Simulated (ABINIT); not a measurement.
In2Au:

```
CELL_PARAMETERS angstrom
0.00000 3.25100 3.25100
3.25100 0.00000 3.25100
3.25100 3.25100 0.00000
ATOMIC_POSITIONS crystal
Au 0.00000 0.00000 0.00000
In 0.75000 0.75000 0.75000
In 0.25000 0.25000 0.25000
```

Base run:

```yaml
Program: ABINIT 10.8.3 (patched build)
Functional: LDA
Potentials_or_basis: JTH PAW LDA v2.0
Cutoff: 680 eV
k_mesh: 7 × 7 × 7
Occupations: fermi-dirac, width 0.05 eV
Spin: no spin polarisation
```

Its results: band gap on the k mesh none (metal or under the smearing width); pressure -1.1 GPa.

After a change of settings the same cell gave: band gap on the k mesh none (metal or under the smearing width); pressure -2.3 GPa. Which change was it?
A. potentials or basis from JTH PAW LDA v2.0 to PseudoDojo NC SR LDA v0.4.1 standard; cutoff from 680 eV to 952 eV; valence electrons from 37 to 45
B. functional from LDA to LDA-PZ
C. k mesh from 7 × 7 × 7 to 9 × 9 × 9
D. k mesh from 7 × 7 × 7 to 3 × 3 × 3

D.

Caveats: some runs use coarse meshes.

Not every run made on this cell is shown here.

Run times: 8 timed runs behind this (inputs of 3 atoms) needed 28 s to 16 min of wall time each (median 2.6 min), on one thread of various Arm Neoverse and Intel Xeon processors. The hosts were shared with other jobs, which can slow a run.
